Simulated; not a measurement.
**Calculated field gradients at the nuclei for Sr3MgTa2O9**

The cell is a computed structure from the Materials Project (it need not be an observed phase), atoms as given.

```xyz
15
Lattice="5.7203 0.0000 0.0000 -2.8601 4.9539 0.0000 0.0000 0.0000 7.0327" Properties=species:S:1:pos:R:3 pbc="T T T"
Sr    0.0000    0.0000    0.0000
Sr    2.8601    1.6513    2.2946
Sr    0.0000    3.3026    4.7380
Mg    0.0000    0.0000    3.5163
Ta    2.8601    1.6513    5.7593
Ta    0.0000    3.3026    1.2733
O     2.8601    0.0000    0.0000
O     1.4301    2.4769    0.0000
O    -1.4301    2.4769    0.0000
O     2.8601    3.2844    4.7326
O     4.2744    0.8348    4.7326
O     1.4458    0.8348    4.7326
O     0.0000    1.6695    2.3001
O    -1.4143    4.1191    2.3001
O     1.4143    4.1191    2.3001
```

Sites (sets of like atoms) are named by element and the number of their first atom in this list.

Computed with an electronic-structure code: DFT, r2SCAN, plane waves and PAW, scalar-relativistic, 500 eV cutoff, Γ-centred 5×5×4 k-points, Fermi–Dirac smearing 0.02 eV.

Conventions: |V_zz| ≥ |V_yy| ≥ |V_xx|, η = (V_xx − V_yy)/V_zz, C_Q = eQV_zz/h. Directions are in the Cartesian axes of the cell vectors above, for the atom listed; none is given where the gradient is under 0.02 or η is above 0.95.

(1) What field gradients does the calculation give at each kind of site?

## Answers

(1) 

```
site  first atom                                                           first shell  V_zz (10²¹ V/m²)     η  direction of V_zz (x, y, z)
 Sr1           1                                                   12 O at 2.84–2.86 Å             -1.21  0.00               0.00 0.00 1.00
 Sr2           2                                                   12 O at 2.83–2.93 Å              0.79  0.00               0.00 0.00 1.00
  Mg           4                                                         6 O at 2.07 Å             -0.17  0.00               0.00 0.00 1.00
  Ta           5                                                    6 O at 1.93–2.09 Å              4.53  0.00               0.00 0.00 1.00
  O7           7                  2 Ta at 2.09 Å, angle 180°; also 4 Sr at 2.83–2.86 Å              1.91  0.09              0.00 0.92 -0.38
 O10          10  1 Ta at 1.93 Å, 1 Mg at 2.07 Å, angle 176°; also 4 Sr at 2.84–2.93 Å             -0.89  0.16              0.00 0.95 -0.30
```

An axis of threefold or higher order runs through Sr1, Sr2, Mg and Ta, so V_zz lies along it and η is zero.

At this cell the r2SCAN pressure is -6 GPa, so with r2SCAN the cell would shrink if it were relaxed. The entry's cell may itself be off. The largest force is 0.5 eV/Å, so the atoms aren't at the calculated equilibrium and relaxing them would move these values. Without spin–orbit coupling the gradients at and beside Ta can be off by some per cent, at some sites by more. With these PAW files V_zz is typically within 2 to 3 % of all-electron values, but misses above 10 % occur on Ta.

Cost: the run behind this (15 atoms in its input) took 32 s of wall time on one thread of Intel Xeon Platinum 8488C (Sapphire Rapids). Launch command: `dft run input.yaml --threads 1 --pin off --max-ram 2560MiB --backend cpu --events-out ev --progress --plain --runs-dir out`. The host was shared, so the time is rough. The program was a development build.
